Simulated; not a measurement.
## Point defect: Mg on a Sn site in SnO2

Computed with DFT PBE, scalar-relativistic, plane waves, PAW. Run with 420 eV cutoff, 2×2×2 k-mesh, shifted by half a step, Gaussian smearing of 0.01 eV, collinear spin in charge -1 alone.

Host crystal, relaxed:

```yaml
crystal:
  lattice:
    - [4.82652, 0.00000, 0.00000]
    - [0.00000, 4.82837, 0.00000]
    - [0.00000, 0.00000, 3.23817]
  atoms:
    - { symbol: Sn, position: [0.50000, 0.50000, 0.50000] }
    - { symbol: Sn, position: [0.00000, 0.00000, 0.00000] }
    - { symbol: O, position: [0.30650, 0.30666, 0.00000] }
    - { symbol: O, position: [0.80650, 0.19334, 0.50000] }
    - { symbol: O, position: [0.19350, 0.80666, 0.50000] }
    - { symbol: O, position: [0.69350, 0.69334, 0.00000] }
```

Supercell of 48 atoms, rows in host cell vectors: 1 -1 -2; 1 1 2; -1 -1 2. Atoms relax at the host's cell, keeping the symmetry that the supercell leaves at the site. The cell is small, so energies carry finite-size errors of tenths of an eV. The host's Kohn–Sham gap is 0.68 eV. Atoms are taken from and returned to the elements' standard states. Charged cells are corrected for image charges with the computed static dielectric tensor (mean 13.0) and aligned with the host's potential at far atoms (alignment terms reach 0.52 eV; the program doubts the alignment in some charges, where it is up to 0.52 eV). No band-filling term is added, and the Fermi level counts from the host's valence band top.

Defect: Mg on a Sn site set at (0.500, 0.500, 0.500) of the host cell. Before relaxation its nearest neighbours are 6 O at 2.09 Å.

```json
{"charge": "0", "E_f at the valence band top (eV)": "1.74", "over the neutral state (eV)": "0.00", "moment (μB)": "0.00", "largest move (Å)": "0.03", "atoms near the site": "2 O at 2.09 Å, 4 O at 2.10 Å"}
{"charge": "-1", "E_f at the valence band top (eV)": "1.66", "over the neutral state (eV)": "-0.08", "moment (μB)": "1.00", "largest move (Å)": "0.03", "atoms near the site": "6 O at 2.10 Å"}
{"charge": "-2", "E_f at the valence band top (eV)": "2.06", "over the neutral state (eV)": "0.32", "moment (μB)": "0.00", "largest move (Å)": "0.05", "atoms near the site": "6 O at 2.11 Å"}
```

Among the charges computed the stable one is -1 at the valence band top, changing to -2 at 0.40 eV. In charge 0 the extra carrier would gain by moving to a band edge of the host, so it isn't bound in the gap.

Cost: 7 of the runs behind this (inputs of 2 to 48 atoms) took 5.3 s to 3.1 min of wall time each (median 39 s), on 1 to 4 threads of Arm Neoverse V1 (where recorded). For example: PBE single point, 14 s on 4 threads; PBE relaxation (3 runs), 76 s to 3.1 min each on 4 threads. Launch command of the longest: `dft run input.yaml --threads 4 --pin off --max-ram 6144MiB --backend cpu --events-out ev --progress --plain --runs-dir out`. Each time covers all that its run computed. Some machines were shared with other jobs. The program was a development build.
